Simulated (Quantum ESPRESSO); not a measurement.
# CdS (Hawleyite) (F-43m) in Quantum ESPRESSO: a series of runs

The runs below take CdS (Hawleyite) through phonons, single point, with PBEsol, PBE, PBE0-EpsX, LDA.

Program: Quantum ESPRESSO 7.5. These are calculated values, not measurements. Logs are shortened: lines on timing, memory, paths and dates and some standing lists are left out, and cuts for length are marked.

### Step 1. The crystal as given

The structure is cubic, space group F-43m (No. 216). The conventional cell has a = 5.833 Å, b = 5.833 Å, c = 5.833 Å, α = 90.00°, β = 90.00°, γ = 90.00°. Cd (site symmetry -43m) has 4 S at 2.53 Å as nearest neighbours. S (site symmetry -43m) has 4 Cd at 2.53 Å as nearest neighbours.

### Step 2. Phonons, PBEsol

The input, pw.in:

```
&CONTROL
  calculation = 'scf'
  prefix = 'pwscf'
  outdir = './tmp'
  pseudo_dir = './pseudo'
  tprnfor = .true.
  tstress = .true.
  disk_io = 'low'
/
&SYSTEM
  ibrav = 0
  nat = 2
  ntyp = 2
  ecutwfc = 45
  ecutrho = 360
  nbnd = 15
  occupations = 'smearing'
  smearing = 'fd'
  degauss = 0.00367493
/
&ELECTRONS
  conv_thr = 4d-10
  electron_maxstep = 120
  mixing_beta = 0.5
/
ATOMIC_SPECIES
Cd   112.4140 cd_pbesol_v1.uspp.F.UPF
S     32.0600 s_pbesol_v1.4.uspp.F.UPF
CELL_PARAMETERS angstrom
   0.0000000000    2.9165000000    2.9165000000
   2.9165000000    0.0000000000    2.9165000000
   2.9165000000    2.9165000000    0.0000000000
ATOMIC_POSITIONS crystal
Cd     0.0000000000    0.0000000000    0.0000000000
S      0.7500000000    0.7500000000    0.7500000000
K_POINTS automatic
6 6 6 1 1 1
```

The input, relax.in:

```
&CONTROL
  calculation = 'vc-relax'
  prefix = 'pwscf'
  outdir = './tmp'
  pseudo_dir = './pseudo'
  tprnfor = .true.
  tstress = .true.
  disk_io = 'low'
  nstep = 40
  forc_conv_thr = 0.0001
  etot_conv_thr = 1d-06
/
&SYSTEM
  ibrav = 0
  nat = 2
  ntyp = 2
  ecutwfc = 45
  ecutrho = 360
  nbnd = 15
  occupations = 'smearing'
  smearing = 'fd'
  degauss = 0.00367493
/
&ELECTRONS
  conv_thr = 4d-10
  electron_maxstep = 120
  mixing_beta = 0.5
/
&IONS
  ion_dynamics = 'bfgs'
/
&CELL
  cell_dynamics = 'bfgs'
  press = 0
  press_conv_thr = 0.2
/
ATOMIC_SPECIES
Cd   112.4140 cd_pbesol_v1.uspp.F.UPF
S     32.0600 s_pbesol_v1.4.uspp.F.UPF
CELL_PARAMETERS angstrom
   0.0000000000    2.9165000000    2.9165000000
   2.9165000000    0.0000000000    2.9165000000
   2.9165000000    2.9165000000    0.0000000000
ATOMIC_POSITIONS crystal
Cd     0.0000000000    0.0000000000    0.0000000000
S      0.7500000000    0.7500000000    0.7500000000
K_POINTS automatic
6 6 6 1 1 1
```

The input, scf2.in:

```
&CONTROL
  calculation = 'scf'
  prefix = 'pwscf'
  outdir = './tmp'
  pseudo_dir = './pseudo'
  tprnfor = .true.
  tstress = .true.
  disk_io = 'low'
/
&SYSTEM
  ibrav = 0
  nat = 2
  ntyp = 2
  ecutwfc = 45
  ecutrho = 360
  nbnd = 15
  occupations = 'fixed'
/
&ELECTRONS
  conv_thr = 1d-13
  electron_maxstep = 120
  mixing_beta = 0.5
  startingpot = 'file'
  startingwfc = 'file'
/
ATOMIC_SPECIES
Cd   112.4140 cd_pbesol_v1.uspp.F.UPF
S     32.0600 s_pbesol_v1.4.uspp.F.UPF
CELL_PARAMETERS angstrom
   0.0000000000    2.9170416117    2.9170416117
   2.9170416117    0.0000000000    2.9170416117
   2.9170416117    2.9170416117    0.0000000000
ATOMIC_POSITIONS crystal
Cd     0.0000000000    0.0000000000    0.0000000000
S      0.7500000000    0.7500000000    0.7500000000
K_POINTS automatic
6 6 6 1 1 1
```

The input, ph.in:

```
phonons of CdS
&INPUTPH
  prefix = 'pwscf'
  outdir = './tmp'
  tr2_ph = 1d-16
  fildyn = 'dyn'
  niter_ph = 60
  alpha_mix(1) = 0.7
  epsil = .true.
/
0.0000000000 0.0000000000 0.0000000000
```

The input, dynmat.in:

```
&INPUT
  fildyn = 'dyn'
  asr = 'crystal'
  lperm = .true.
  filout = 'dynmat.disp'
  fileig = 'dynmat.eig'
/
```

The input, dynmat_lo.in:

```
&INPUT
  fildyn = 'dyn'
  asr = 'crystal'
  filout = 'dynmat_lo.disp'
  fileig = 'dynmat_lo.eig'
  q(1) = 0
  q(2) = 0
  q(3) = 1
/
```

Potentials or basis: GBRV 1.5 PBEsol.

Run with:

```bash
$ OMP_NUM_THREADS=1 pw.x -in pw.in > pw.out
$ OMP_NUM_THREADS=1 pw.x -in relax.in > relax.out
$ OMP_NUM_THREADS=1 pw.x -in scf2.in > scf2.out
$ OMP_NUM_THREADS=1 ph.x -in ph.in > ph.out
$ OMP_NUM_THREADS=1 dynmat.x -in dynmat.in > dynmat.out
$ OMP_NUM_THREADS=1 dynmat.x -in dynmat_lo.in > dynmat_lo.out
```

pw.out:

```text
This program is part of the open-source Quantum ESPRESSO suite
     for quantum simulation of materials; please cite
[... 9 lines left out ...]
     --------------------
     sticks:   dense  smooth     PW     G-vecs:    dense   smooth      PW
     Sum        1507     745    241                38709    13635    2421

     Using Slab Decomposition

     bravais-lattice index     =            0
     lattice parameter (alat)  =       7.7943  a.u.
     unit-cell volume          =     334.8209 (a.u.)^3
     number of atoms/cell      =            2
     number of atomic types    =            2
     number of electrons       =        18.00
     number of Kohn-Sham states=           15
     kinetic-energy cutoff     =      45.0000  Ry
     charge density cutoff     =     360.0000  Ry
     scf convergence threshold =      4.0E-10
     mixing beta               =       0.5000
     number of iterations used =            8  plain     mixing
     Exchange-correlation= SLA  PW   PSX  PSC
                           (   1   4  10   8   0   0   0)

     celldm(1)=   7.794277  celldm(2)=   0.000000  celldm(3)=   0.000000
     celldm(4)=   0.000000  celldm(5)=   0.000000  celldm(6)=   0.000000

     crystal axes: (cart. coord. in units of alat)
               a(1) = (   0.000000   0.707107   0.707107 )
               a(2) = (   0.707107   0.000000   0.707107 )
               a(3) = (   0.707107   0.707107   0.000000 )

     reciprocal axes: (cart. coord. in units 2 pi/alat)
               b(1) = ( -0.707107  0.707107  0.707107 )
               b(2) = (  0.707107 -0.707107  0.707107 )
               b(3) = (  0.707107  0.707107 -0.707107 )

     PseudoPot. # 1 for Cd read from file:
     cd_pbesol_v1.uspp.F.UPF
     Pseudo is Ultrasoft + core correction, Zval = 12.0
     Generated by new atomic code, or converted to UPF format
     Using radial grid of  889 points,  6 beta functions with:
                l(1) =   0
                l(2) =   0
                l(3) =   1
                l(4) =   1
                l(5) =   2
                l(6) =   2
     Q(r) pseudized with  6 coefficients,  rinner =    1.000   1.000   1.000
                                                       1.000   1.000

     PseudoPot. # 2 for S  read from file:
     s_pbesol_v1.4.uspp.F.UPF
     Pseudo is Ultrasoft + core correction, Zval =  6.0
     Generated by new atomic code, or converted to UPF format
     Using radial grid of  907 points,  6 beta functions with:
                l(1) =   0
                l(2) =   0
                l(3) =   1
                l(4) =   1
                l(5) =   2
                l(6) =   2
     Q(r) pseudized with  8 coefficients,  rinner =    1.300   1.300   1.300
                                                       1.300   1.300

     atomic species   valence    mass     pseudopotential
     Cd               12.00   112.41400     Cd( 1.00)
     S                 6.00    32.06000     S ( 1.00)

     24 Sym. Ops. (no inversion) found

   Cartesian axes

     site n.     atom                  positions (alat units)
         1        Cd     tau(   1) = (   0.0000000   0.0000000   0.0000000  )
         2        S      tau(   2) = (   1.0606602   1.0606602   1.0606602  )

     number of k points=    28  Fermi-Dirac smearing, width (Ry)=  0.0037
                       cart. coord. in units 2pi/alat
        k(    1) = (   0.0589256   0.0589256   0.0589256), wk =   0.0185185
        k(    2) = (   0.1767767   0.1767767  -0.0589256), wk =   0.0555556
        k(    3) = (   0.2946278   0.2946278  -0.1767767), wk =   0.0555556
        k(    4) = (  -0.2946278  -0.2946278   0.4124790), wk =   0.0555556
        k(    5) = (  -0.1767767  -0.1767767   0.2946278), wk =   0.0555556
        k(    6) = (  -0.0589256  -0.0589256   0.1767767), wk =   0.0555556
[... 20 lines left out ...]
        k(   27) = (   0.2946278   0.2946278   0.2946278), wk =   0.0185185
        k(   28) = (  -0.2946278  -0.2946278   0.8838835), wk =   0.0555556

     Dense  grid:    38709 G-vectors     FFT dimensions: (  48,  48,  48)

     Smooth grid:    13635 G-vectors     FFT dimensions: (  36,  36,  36)

     Initial potential from superposition of free atoms

     starting charge      17.4999, renormalised to      18.0000

     negative rho (up, down):  1.967E-02 0.000E+00
     Starting wfcs are   13 randomized atomic wfcs +    2 random wfcs

     Self-consistent Calculation

     iteration #  1     ecut=    45.00 Ry     beta= 0.50
     Davidson diagonalization with overlap
     ethr =  1.00E-02,  avg # of iterations =  6.7

     Threshold (ethr) on eigenvalues was too large:
     Diagonalizing with lowered threshold

     Davidson diagonalization with overlap
     ethr =  6.08E-04,  avg # of iterations =  2.0

     negative rho (up, down):  1.912E-02 0.000E+00

     total energy              =    -138.55415649 Ry
     estimated scf accuracy    <       0.10636580 Ry

     iteration #  2     ecut=    45.00 Ry     beta= 0.50
     Davidson diagonalization with overlap
     ethr =  5.91E-04,  avg # of iterations =  2.4

     negative rho (up, down):  1.937E-02 0.000E+00

     total energy              =    -138.58533338 Ry
     estimated scf accuracy    <       0.01137668 Ry

     iteration #  3     ecut=    45.00 Ry     beta= 0.50
     Davidson diagonalization with overlap
     ethr =  6.32E-05,  avg # of iterations =  5.6

     negative rho (up, down):  1.952E-02 0.000E+00

     total energy              =    -138.58682572 Ry
     estimated scf accuracy    <       0.00102281 Ry

     iteration #  4     ecut=    45.00 Ry     beta= 0.50
     Davidson diagonalization with overlap
     ethr =  5.68E-06,  avg # of iterations =  5.2
[... 28 lines left out ...]
     negative rho (up, down):  1.957E-02 0.000E+00

     total energy              =    -138.58696382 Ry
     estimated scf accuracy    <       0.00000002 Ry

     iteration #  8     ecut=    45.00 Ry     beta= 0.50
     Davidson diagonalization with overlap
     ethr =  1.26E-10,  avg # of iterations =  4.6

     negative rho (up, down):  1.957E-02 0.000E+00

     total energy              =    -138.58696384 Ry
     estimated scf accuracy    <          4.7E-10 Ry

     iteration #  9     ecut=    45.00 Ry     beta= 0.50
     Davidson diagonalization with overlap
     ethr =  2.60E-12,  avg # of iterations =  6.2

     negative rho (up, down):  1.957E-02 0.000E+00

     End of self-consistent calculation

          k = 0.0589 0.0589 0.0589 (  1720 PWs)   bands (ev):

    -6.8569  -2.1879  -2.1879  -2.1762  -1.7096  -1.7096   4.9222   5.4642
     5.4642   7.0107  11.7656  12.0094  12.0094  16.5205  16.5205

          k = 0.1768 0.1768-0.0589 (  1723 PWs)   bands (ev):

    -6.7191  -2.1466  -2.1291  -2.0468  -1.7221  -1.6948   3.5581   4.9015
     5.3104   8.1124  11.4297  12.3116  12.4076  15.5095  16.2592

          k = 0.2946 0.2946-0.1768 (  1701 PWs)   bands (ev):

    -6.5058  -2.0828  -2.0782  -1.7086  -1.7024  -1.5921   1.7962   4.5035
     4.9050   8.6640  12.0484  12.4279  12.5340  16.1725  16.6667

          k =-0.2946-0.2946 0.4125 (  1713 PWs)   bands (ev):

    -6.4317  -2.0715  -2.0606  -1.6908  -1.6690  -1.3245   1.1026   4.4954
     4.6587   8.6833  11.9646  12.5774  12.9817  16.5142  17.5646

          k =-0.1768-0.1768 0.2946 (  1701 PWs)   bands (ev):

    -6.5703  -2.1029  -2.0843  -1.8230  -1.6946  -1.6796   2.3440   4.7853
     4.8439   8.5888  11.6116  12.4029  12.7151  15.6342  16.8451

          k =-0.0589-0.0589 0.1768 (  1727 PWs)   bands (ev):

    -6.7833  -2.1627  -2.1505  -2.1233  -1.7234  -1.6974   4.1847   5.1796
     5.2437   7.7582  11.3050  12.3137  12.3775  15.3591  16.7058

          k = 0.2946 0.0589 0.0589 (  1706 PWs)   bands (ev):

    -6.6557  -2.1050  -2.0817  -2.0294  -1.7338  -1.6767   3.3893   4.7291
     4.7454   8.6594  10.6377  12.8312  13.0291  14.4384  17.0007

          k = 0.4125 0.1768-0.0589 (  1707 PWs)   bands (ev):

    -6.4817  -2.0466  -2.0132  -1.8527  -1.6680  -1.5900   2.2828   3.9366
     4.4439   9.4870  10.6369  12.4221  13.7122  15.1212  17.6707

          k =-0.1768-0.4125 0.5303 (  1710 PWs)   bands (ev):

    -6.3727  -2.0331  -1.9878  -1.7489  -1.6751  -1.2245   1.3472   3.5254
     4.2519   9.7370  11.1679  12.6719  13.7132  15.8333  17.6618

          k =-0.0589-0.2946 0.4125 (  1703 PWs)   bands (ev):

    -6.4352  -2.0403  -2.0231  -1.7653  -1.6909  -1.4461   1.8668   3.5443
     4.5806   9.7161  11.3455  12.0046  13.4554  15.6024  17.8895

          k = 0.0589-0.1768 0.2946 (  1708 PWs)   bands (ev):

    -6.6083  -2.1054  -2.0800  -1.9257  -1.7221  -1.6713   2.8804   4.4322
     4.9876   8.8032  11.1192  12.3861  12.8626  15.0671  16.8932

          k = 0.5303 0.0589 0.0589 (  1708 PWs)   bands (ev):

    -6.3836  -1.9837  -1.9103  -1.8930  -1.6357  -1.4692   1.9812   3.7389
     3.8721   9.2577   9.9448  13.6476  14.8112  15.2851  17.6088

          k =-0.0589-0.5303 0.6482 (  1699 PWs)   bands (ev):

    -6.3129  -1.9814  -1.9003  -1.8189  -1.6481  -1.1867   1.5467   3.2328
     3.6544   9.6097  10.3605  13.6846  14.6112  15.8941  18.0797

          k = 0.0589-0.4125 0.5303 (  1707 PWs)   bands (ev):

    -6.3385  -2.0115  -1.9490  -1.7570  -1.6886  -1.1507   1.4877   3.0096
     4.0724  10.0363  11.1136  12.7954  14.1003  15.3439  17.1125

          k = 0.1768-0.2946 0.4125 (  1710 PWs)   bands (ev):

    -6.4334  -2.0611  -2.0393  -1.7291  -1.6740  -1.3920   1.4318   4.0831
     4.5994   9.1479  11.5935  12.5418  13.0569  16.2389  17.5195

          k =-0.6482 0.0589 0.0589 (  1704 PWs)   bands (ev):

    -6.3124  -1.9843  -1.8569  -1.8513  -1.6267  -1.2715   1.5563   3.4841
     3.6589   9.0894   9.9001  14.2953  15.6102  15.8723  17.8144

          k =-0.5303 0.1768-0.0589 (  1704 PWs)   bands (ev):

    -6.3740  -1.9960  -1.9474  -1.8389  -1.6497  -1.3690   1.8178   3.5078
     3.9368   9.7147  10.3857  12.8504  14.5617  15.4596  18.1468

          k =-0.4125 0.0589 0.0589 (  1703 PWs)   bands (ev):

    -6.5090  -2.0290  -1.9944  -1.9397  -1.6697  -1.6539   2.6362   4.1939
     4.2554   9.2724  10.1073  13.1613  13.8717  14.5341  17.3217

          k = 0.1768 0.1768 0.1768 (  1700 PWs)   bands (ev):

    -6.6643  -2.1261  -2.1261  -1.9568  -1.7048  -1.7048   2.9671   5.1124
     5.1124   8.1549  11.6479  12.4279  12.4279  16.0163  16.0163

          k = 0.2946 0.2946 0.0589 (  1708 PWs)   bands (ev):

    -6.5271  -2.0757  -2.0670  -1.7890  -1.7253  -1.6151   2.3167   3.9816
     4.9667   9.1625  11.6689  12.0235  12.7498  15.4114  17.4733

          k =-0.2946-0.2946 0.6482 (  1714 PWs)   bands (ev):

    -6.3828  -2.0339  -1.9901  -1.7326  -1.7029  -1.2740   1.5748   3.1959
     4.4688   9.8227  11.2969  12.7303  13.3485  16.2493  16.3328

          k =-0.1768-0.1768 0.5303 (  1703 PWs)   bands (ev):

    -6.3733  -2.0239  -1.9571  -1.8039  -1.6552  -1.2979   1.5709   3.4984
     4.1347   9.5996  10.8830  12.9469  13.7986  15.7886  17.9158

          k = 0.4125 0.1768 0.1768 (  1709 PWs)   bands (ev):

    -6.4636  -2.0635  -2.0241  -1.7939  -1.6600  -1.5245   1.8538   4.2049
     4.4287   9.2237  11.1731  12.5489  13.1912  15.7323  17.6869

          k =-0.1768-0.4125 0.7660 (  1701 PWs)   bands (ev):

    -6.3574  -2.0024  -1.9720  -1.7728  -1.6796  -1.2377   1.6061   3.2224
     4.0181  10.2704  10.9291  12.1704  14.3183  15.4901  17.6067

          k =-0.0589-0.2946 0.6482 (  1703 PWs)   bands (ev):

    -6.3135  -1.9784  -1.9381  -1.7666  -1.6870  -1.1074   1.5313   3.0715
     3.5740  10.4423  10.8612  12.6720  13.8738  16.0150  18.0593

          k =-0.7660 0.1768 0.1768 (  1708 PWs)   bands (ev):

    -6.3223  -2.0031  -1.9080  -1.8031  -1.6618  -1.1485   1.5006   2.9935
     3.9703   9.6234  10.8555  13.6372  14.3299  15.1600  17.4322

          k = 0.2946 0.2946 0.2946 (  1691 PWs)   bands (ev):

    -6.4704  -2.0814  -2.0814  -1.6772  -1.6772  -1.4676   1.3174   4.7934
     4.7934   8.3828  12.4312  12.4312  12.5954  16.2575  17.2523

          k =-0.2946-0.2946 0.8839 (  1712 PWs)   bands (ev):

    -6.4002  -2.0518  -2.0235  -1.7138  -1.6825  -1.2677   1.2378   3.8261
     4.5388   9.3194  11.4722  12.9473  13.0200  16.6178  17.0428

     the Fermi energy is     6.2568 ev

!    total energy              =    -138.58696384 Ry
     estimated scf accuracy    <          3.1E-10 Ry
     smearing contrib. (-TS)   =      -0.00000000 Ry
     internal energy E=F+TS    =    -138.58696384 Ry

     The total energy is F=E-TS. E is the sum of the following terms:
     one-electron contribution =     -38.36782789 Ry
     hartree contribution      =      32.54840064 Ry
     xc contribution           =     -47.42113628 Ry
     ewald contribution        =     -85.34640031 Ry

     convergence has been achieved in   9 iterations

     negative rho (up, down):  1.957E-02 0.000E+00

     Forces acting on atoms (cartesian axes, Ry/au):

     atom    1 type  1   force =     0.00000000    0.00000000    0.00000000
     atom    2 type  2   force =    -0.00000000   -0.00000000   -0.00000000

     Total force =     0.000000     Total SCF correction =     0.000000

     Computing stress (Cartesian axis) and pressure

     negative rho (up, down):  1.957E-02 0.000E+00
          total   stress  (Ry/bohr**3)                   (kbar)     P=        0.29
   0.00000198   0.00000000   0.00000000            0.29        0.00        0.00
  -0.00000000   0.00000198   0.00000000           -0.00        0.29        0.00
  -0.00000000   0.00000000   0.00000198           -0.00        0.00        0.29

=------------------------------------------------------------------------------=
   JOB DONE.
=------------------------------------------------------------------------------=
```

Wall time 8 min (1 thread of Arm Neoverse V1, shared host); peak memory 0.18 GiB.

What came out:

```yaml
Free_energy: -1885.5717 eV
Relaxed_volume: 24.82 Å³/atom
Relaxed_cell: a = 4.125 Å, b = 4.125 Å, c = 4.125 Å, α = 60.00°, β = 60.00°, γ = 60.00°
Space_group_after_relaxing_to_0.05_Å: F-43m (No. 216)
Pressure_after_relaxing: 0.0 GPa
Electronic_dielectric_tensor_diagonal: 6.46
Born_charges_mean_of_the_diagonal: Cd +2.18; S -2.18 e
Highest_phonon_frequency_at_Γ_LO-TO_splitting_left_out: 232 cm⁻¹
Static_dielectric_tensor_diagonal: 9.96
```

Final structure:
```
CELL_PARAMETERS angstrom
0.00000 2.91704 2.91704
2.91704 0.00000 2.91704
2.91704 2.91704 0.00000
ATOMIC_POSITIONS crystal
Cd 0.00000 0.00000 0.00000
S 0.75000 0.75000 0.75000
```

Phonon frequencies in cm⁻¹ (negative: imaginary):
```
              q point           frequencies
(0.000, 0.000, 0.000)  -7 -7 -7 232 232 232
```

Electronic dielectric tensor:
```
6.46 0.00 0.00
0.00 6.46 0.00
0.00 0.00 6.46
```

Born effective charge tensors (e):
atom 1, Cd
```
2.18 0.00 0.00
0.00 2.18 0.00
0.00 0.00 2.18
```
atom 2, S
```
-2.18  0.00  0.00
 0.00 -2.18  0.00
 0.00  0.00 -2.18
```

Optical modes at Γ, degenerate ones joined, polar ones without the macroscopic field:
```tsv
cm⁻¹	components	symmetry	active in	IR intensity, summed ((D/Å)²/amu)
232	3	T2	IR and Raman	13.19
```

Zone-centre frequencies without and with the macroscopic field along z (cm⁻¹):
```csv
,optical modes in rising order
without,232 232 232
with the field,232 232 289
```

Static dielectric tensor, electrons and zone-centre modes:
```
9.96 0.00 0.00
0.00 9.96 0.00
0.00 0.00 9.96
```

Caveat: the shifted mesh misses Γ, where the gap is smaller or closed, so treating the crystal as an insulator may be wrong and the dielectric response too small.

(Part 1 of 3 ends here.)
